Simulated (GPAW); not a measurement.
# SiC (Moissanite 3C) (F-43m) in GPAW: notebook

The runs below take SiC (Moissanite 3C) through relaxation of cell and atoms, with LDA, PBE, PBEsol, RPBE.

Everything below comes from runs of GPAW 26.7.0. Logs are shortened: lines on timing, memory, paths and dates and some standing lists are left out, and cuts for length are marked. The log counts tension as positive stress, the text compression.

## (1) The structure

It takes space group F-43m (No. 216, cubic). The conventional cell has a = 4.358 Å, b = 4.358 Å, c = 4.358 Å, α = 90.00°, β = 90.00°, γ = 90.00°. Si (site symmetry -43m) has 4 C at 1.89 Å as nearest neighbours. C (site symmetry -43m) is surrounded by 4 Si at 1.89 Å.

## (2) Relaxation of cell and atoms, LDA

Input file run.py:

```python
from ase import Atoms
from ase.filters import FrechetCellFilter
from ase.io import write
from ase.optimize import BFGS
from gpaw import GPAW, PW

atoms = Atoms(['Si', 'C'],
              cell=[[0.0, 2.179, 2.179],
                    [2.179, 0.0, 2.179],
                    [2.179, 2.179, 0.0]],
              scaled_positions=[[0.0, 0.0, 0.0],
                                [0.75, 0.75, 0.75]],
              pbc=True)

calc = GPAW(mode=PW(800),
            xc='LDA',
            kpts={'size': (10, 10, 10), 'gamma': True},
            occupations={'name': 'fermi-dirac', 'width': 0.05},
            nbands=11,
            convergence={'density': 1e-05, 'forces': 0.0001},
            maxiter=150,
            txt='gpaw.txt')
atoms.calc = calc
opt = BFGS(FrechetCellFilter(atoms), trajectory='relax.traj', logfile='-')
done = opt.run(fmax=0.02, steps=60)
calc.write('gs.gpw')
write('result.traj', atoms)
print('Converged:', done)
print('Cell:', atoms.cell.cellpar().round(4))
print('Volume:', round(atoms.get_volume(), 4))
print(atoms.get_scaled_positions().round(5))
```

Potentials or basis: the program's PAW data sets (release 1.2.1) made for this functional, pw.

On the command line:

```sh
$ OMP_NUM_THREADS=1 python run.py
```

gpaw.txt:

```text
__  _  _
 | _ |_)|_||  |
 |__||  | ||/\| - 26.7.0

Input parameters:
  mode=PW(ecut=800.0),
  convergence={'density': 1e-05, 'forces': 0.0001},
  kpts=MonkhorstPack(size=(10, 10, 10), gamma=True),
  maxiter=150,
  nbands=11,
  occupations=Occupations(name='fermi-dirac', width=0.05),
  xc=XC(name='LDA')

Diagonalizing LCAO Hamiltonian
Converting LCAO to pw mode

                 C

       Si

Atoms  # Å, Bohr magnetons
|   | symbol |        x |        y |        z |    initial magnetic moments |
|---|--------|----------|----------|----------|-----------------------------|
| 0 |     Si | 0.000000 | 0.000000 | 0.000000 | ( 0.0000,  0.0000,  0.0000) |
| 1 |      C | 3.268500 | 3.268500 | 3.268500 | ( 0.0000,  0.0000,  0.0000) |

Unit cell  # Å
| periodic |        x |        y |        z |  lengths |    angles |
|----------|----------|----------|----------|----------|-----------|
|      yes | 0.000000 | 2.179000 | 2.179000 | 3.081571 | 60.000000 |
|      yes | 2.179000 | 0.000000 | 2.179000 | 3.081571 | 60.000000 |
|      yes | 2.179000 | 2.179000 | 0.000000 | 3.081571 | 60.000000 |

Number of symmetries: 24
Symmetry operations  # r_c * U_cc + t_c -> r_c
|    | kind |            matrix            |
|----|------|------------------------------|
|  0 |  E   |  1, 0, 0,  0, 1, 0,  0, 0, 1 |
|  1 |  σ   |  1, 0, 0,  0, 0, 1,  0, 1, 0 |
|  2 |  σ   |  1, 0,-1,  0, 1,-1,  0, 0,-1 |
|  3 |  C3  |  1, 0,-1,  0, 0,-1,  0, 1,-1 |
|  4 |  C3  |  1,-1, 0,  0,-1, 1,  0,-1, 0 |
|  5 |  σ   |  1,-1, 0,  0,-1, 0,  0,-1, 1 |
|  6 |  σ   |  0, 1, 0,  1, 0, 0,  0, 0, 1 |
|  7 |  C3  |  0, 1, 0,  0, 0, 1,  1, 0, 0 |
|  8 |  C2  |  0, 1,-1,  1, 0,-1,  0, 0,-1 |
[... 148 lines left out ...]
SCF iterations
|iter     | |      energy | eigst |  dens |force |
|---------|-|-------------|-------|-------|------|
|iter:   1| |  -18.374416 | -0.13 |       |      |
|iter:   2| |  -17.971760 | -2.36 | -0.56 |      |
|iter:   3| |  -16.605922 | -0.87 | -0.60 |      |
|iter:   4| |  -16.599111 | -2.95 | -1.32 |      |
|iter:   5| |  -16.599703 | -3.62 | -1.71 |      |
|iter:   6| |  -16.599758c| -5.45 | -2.63 |      |
|iter:   7| |  -16.599761c| -6.88 | -3.40 |      |
|iter:   8| |  -16.599761c| -8.31c| -4.19 |      |
|iter:   9| |  -16.599761c| -9.47c| -5.51c|      |
|iter:  10| |  -16.599761c|-10.38c| -6.06c|-15.78c|

Converged in 10 steps
Energy contributions relative to reference atoms: (reference = -8877.515721)

Energy contributions:
  Kinetic:          16.398944
  Coulomb:         -13.820953
  Zero:             -0.014103
  External:          0.000000
  Xc:              -19.163650
  Entropy:          -0.000000
  Spinorbit:         0.000000
  ----------------------------
  Free energy:     -16.599761
  Extrapolated:    -16.599761
[... 33 lines left out ...]
Forces  # eV/Ang
|        x |        y |        z |
|----------|----------|----------|
| -0.00000 | -0.00000 |  0.00000 |  # Si   0
|  0.00000 |  0.00000 | -0.00000 |  # C    1

[... 186 lines left out ...]
|iter:   4| |  -16.601280c| -6.43 | -3.32 |      |
|iter:   5| |  -16.601280c| -7.06 | -3.79 |      |
|iter:   6| |  -16.601280c| -7.50c| -4.47 |      |
|iter:   7| |  -16.601280c| -8.28c| -5.61c|      |
|iter:   8| |  -16.601280c| -9.41c| -6.07c|-16.09c|

Converged in 8 steps
Energy contributions relative to reference atoms: (reference = -8877.515721)

Energy contributions:
  Kinetic:          16.879394
  Coulomb:         -14.191759
  Zero:             -0.014570
  External:          0.000000
  Xc:              -19.274344
  Entropy:          -0.000000
  Spinorbit:         0.000000
  ----------------------------
  Free energy:     -16.601280
  Extrapolated:    -16.601280
[... 19 lines left out ...]
Gap: 1.309 eV
Transition (v -> c):
  (s=0, k=0, n=3, [0.00, 0.00, 0.00]) -> (s=0, k=41, n=4, [0.50, 0.50, 0.00])
Direct/indirect transitions are different
Direct gap: 4.513 eV
Transition at: (s=0, k=41, n=3, [0.50, 0.50, 0.00])

Stress tensor  # eV/Ang^3
|         x |        y |         z |
|-----------|----------|-----------|
|  0.014428 | 0.000000 | -0.000000 |
|  0.000000 | 0.014428 |  0.000000 |
| -0.000000 | 0.000000 |  0.014428 |

Forces  # eV/Ang
|        x |        y |        z |
|----------|----------|----------|
| -0.00000 | -0.00000 |  0.00000 |  # Si   0
|  0.00000 |  0.00000 | -0.00000 |  # C    1

Interpolating wave functions to new cell

                 C

       Si

Atoms  # Å, Bohr magnetons
|   | symbol |         x |         y |        z |    initial magnetic moments |
|---|--------|-----------|-----------|----------|-----------------------------|
| 0 |     Si | -0.000000 | -0.000000 | 0.000000 | ( 0.0000,  0.0000,  0.0000) |
| 1 |      C |  3.252238 |  3.252238 | 3.252238 | ( 0.0000,  0.0000,  0.0000) |

Unit cell  # Å
| periodic |        x |         y |        z |  lengths |    angles |
|----------|----------|-----------|----------|----------|-----------|
|      yes | 0.000000 |  2.168159 | 2.168159 | 3.066239 | 60.000000 |
|      yes | 2.168159 | -0.000000 | 2.168159 | 3.066239 | 60.000000 |
|      yes | 2.168159 |  2.168159 | 0.000000 | 3.066239 | 60.000000 |

Number of symmetries: 24
Symmetry operations  # r_c * U_cc + t_c -> r_c
|    | kind |            matrix            |
|----|------|------------------------------|
|  0 |  E   |  1, 0, 0,  0, 1, 0,  0, 0, 1 |
|  1 |  σ   |  1, 0, 0,  0, 0, 1,  0, 1, 0 |
|  2 |  σ   |  1, 0,-1,  0, 1,-1,  0, 0,-1 |
|  3 |  C3  |  1, 0,-1,  0, 0,-1,  0, 1,-1 |
|  4 |  C3  |  1,-1, 0,  0,-1, 1,  0,-1, 0 |
|  5 |  σ   |  1,-1, 0,  0,-1, 0,  0,-1, 1 |
|  6 |  σ   |  0, 1, 0,  1, 0, 0,  0, 0, 1 |
|  7 |  C3  |  0, 1, 0,  0, 0, 1,  1, 0, 0 |
|  8 |  C2  |  0, 1,-1,  1, 0,-1,  0, 0,-1 |
[... 148 lines left out ...]
SCF iterations
|iter     | |      energy | eigst |  dens |force |
|---------|-|-------------|-------|-------|------|
|iter:   1| |  -16.603148 | -2.13 |       |      |
|iter:   2| |  -16.603028 | -5.80 | -2.30 |      |
|iter:   3| |  -16.602491c| -4.03 | -2.34 |      |
|iter:   4| |  -16.602472c| -5.72 | -2.97 |      |
|iter:   5| |  -16.602470c| -6.36 | -3.43 |      |
|iter:   6| |  -16.602470c| -7.61c| -4.12 |      |
|iter:   7| |  -16.602470c| -9.05c| -5.27c|      |
|iter:   8| |  -16.602470c| -9.95c| -5.77c|-15.71c|

Converged in 8 steps
Energy contributions relative to reference atoms: (reference = -8877.515721)

Energy contributions:
  Kinetic:          17.975591
  Coulomb:         -15.037011
  Zero:             -0.015607
  External:          0.000000
  Xc:              -19.525443
  Entropy:          -0.000000
  Spinorbit:         0.000000
  ----------------------------
  Free energy:     -16.602471
  Extrapolated:    -16.602470
[... 19 lines left out ...]
Gap: 1.300 eV
Transition (v -> c):
  (s=0, k=0, n=3, [0.00, 0.00, 0.00]) -> (s=0, k=41, n=4, [0.50, 0.50, 0.00])
Direct/indirect transitions are different
Direct gap: 4.524 eV
Transition at: (s=0, k=41, n=3, [0.50, 0.50, 0.00])

Stress tensor  # eV/Ang^3
|         x |         y |         z |
|-----------|-----------|-----------|
| -0.000212 | -0.000000 | -0.000000 |
| -0.000000 | -0.000212 |  0.000000 |
| -0.000000 |  0.000000 | -0.000212 |

Forces  # eV/Ang
|        x |        y |        z |
|----------|----------|----------|
|  0.00000 | -0.00000 | -0.00000 |  # Si   0
| -0.00000 | -0.00000 | -0.00000 |  # C    1

# Writing to gs.gpw (mode='')
```

stdout:

```text
Step          Energy          fmax
BFGS:    0      -16.599761        0.214442
BFGS:    1      -16.601280        0.148588
BFGS:    2      -16.602471        0.002161
Converged: True
Cell: [ 3.0662  3.0662  3.0662 60.     60.     60.    ]
Volume: 20.3846
[[0.   0.   0.  ]
 [0.75 0.75 0.75]]
```

It took 26 s on 1 thread of Arm Neoverse V2, shared host; peak memory 0.16 GiB.

What came out:

| Quantity | Value |
| --- | --- |
| Free energy | -16.6025 eV |
| Relaxed volume | 10.19 Å³/atom |
| Relaxed cell | a = 3.066 Å, b = 3.066 Å, c = 3.066 Å, α = 60.00°, β = 60.00°, γ = 60.00° |
| Space group after relaxing (to 0.05 Å) | F-43m (No. 216) |
| Energy gained by relaxing | 1.4 meV/atom |
| Ionic steps | 3 |
| Pressure after relaxing | 0.0 GPa |
| Band gap on the k mesh | 1.30 eV, indirect (least direct gap 4.52 eV) |

The path:
| step | energy change (eV) | largest force (eV/Å) | pressure (GPa) | volume (Å³) |
| --- | --- | --- | --- | --- |
| 1 | 0.0000 | 0.0000 | -3.32 | 20.69 |
| 2 | -0.0015 | 0.0000 | -2.31 | 20.60 |
| 3 | -0.0027 | 0.0000 | 0.03 | 20.38 |

Final structure:
```yaml
crystal:
  lattice:
    - [0.00000, 2.16816, 2.16816]
    - [2.16816, 0.00000, 2.16816]
    - [2.16816, 2.16816, 0.00000]
  atoms:
    - { symbol: Si, position: [0.00000, 0.00000, 0.00000] }
    - { symbol: C, position: [0.75000, 0.75000, 0.75000] }
```

Caveat: the real-space grid changes only in steps as the cell moves.

(Continued in part 2 of 2.)
